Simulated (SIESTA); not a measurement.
Wanted: the native input for a SIESTA 5.4.2 run.

```
Task                : single point
Functional          : PBE
Potentials or basis : PseudoDojo 0.4 standard (PBE files)
Basis               : DZP (energy shift 0.003 Ry; two zetas on semicore shells)
Grid cutoff         : 500 Ry
Energy shift        : 0.003 Ry
k mesh              : 8 × 8 × 8
Occupations         : fermi-dirac, width 0.05 eV
Spin                : no spin polarisation
```

Crystal: SnSb (Stistaite).

```
Sb Sn
1.0
     2.15341    1.24327    3.57375
    -2.15341    1.24327    3.57375
     0.00000   -2.48655    3.57375
Sb Sn
1 1
Direct
  0.50000 0.50000 0.50000
  0.00000 0.00000 0.00000
```

The input as run:

SnSb.fdf

```
SystemName                      Stistaite
SystemLabel                     SnSb
NumberOfSpecies                 2
NumberOfAtoms                   2
%block ChemicalSpeciesLabel
  1  51 Sb
  2  50 Sn
%endblock ChemicalSpeciesLabel

LatticeConstant                 1.0 Ang
%block LatticeVectors
     2.1534146819     1.2432745463     3.5737473948
    -2.1534146819     1.2432745463     3.5737473948
     0.0000000000    -2.4865490925     3.5737473948
%endblock LatticeVectors
AtomicCoordinatesFormat         Fractional
%block AtomicCoordinatesAndAtomicSpecies
     0.5000000000     0.5000000000     0.5000000000  1  Sb
     0.0000000000     0.0000000000     0.0000000000  2  Sn
%endblock AtomicCoordinatesAndAtomicSpecies

%block kgrid.MonkhorstPack
    8   0   0  0.0
    0   8   0  0.0
    0   0   8  0.0
%endblock kgrid.MonkhorstPack
XC.Functional                   GGA
XC.Authors                      PBE
PAO.BasisSize                   DZP
PAO.EnergyShift                 0.003 Ry
Mesh.Cutoff                     500 Ry
OccupationFunction              FD
ElectronicTemperature           0.05 eV
MaxSCFIterations                120
SCF.MustConverge                false
SCF.Mixer.Method                Pulay
SCF.Mixer.Weight                0.25
SCF.Mixer.History               8
SCF.DM.Tolerance                5.0e-05
SCF.H.Tolerance                 1.0e-03 eV
WriteForces                     true
Charge.Mulliken                 end
Charge.Hirshfeld                end
Charge.Voronoi                  end
SaveRho                         true
SaveElectrostaticPotential      true
%block PAO.Basis
  Sb 4
  n=5 0 2
    5.984 0.000
  n=5 1 2
    7.890 0.000
  n=4 2 2
    3.483 0.000
  n=5 2 1
    7.890
  Sn 4
  n=5 0 2
    6.432 0.000
  n=5 1 2
    8.686 0.000
  n=4 2 2
    3.759 0.000
  n=5 2 1
    8.686
%endblock PAO.Basis
```

Potentials or basis: PseudoDojo 0.4 standard (PBE files), DZP (energy shift 0.003 Ry; two zetas on semicore shells).

Command:

```bash
$ siesta < SnSb.fdf > SnSb.out 2>&1
```

It gave:

```
Pressure               : 2.6 GPa
Band gap on the k mesh : none (metal or under the smearing width)
Hirshfeld charges      : Sb -0.05; Sn +0.05 e
Voronoi charges        : Sb -0.06; Sn +0.06 e
```

Caveat: Mulliken charges of long-ranged orbitals can have an unphysical sign; the basis of atomic orbitals isn't converged, which shifts pressures, moduli and gaps.

Run time: 44 s on 1 thread of Arm Neoverse V1 (shared host), peak memory 0.25 GiB.
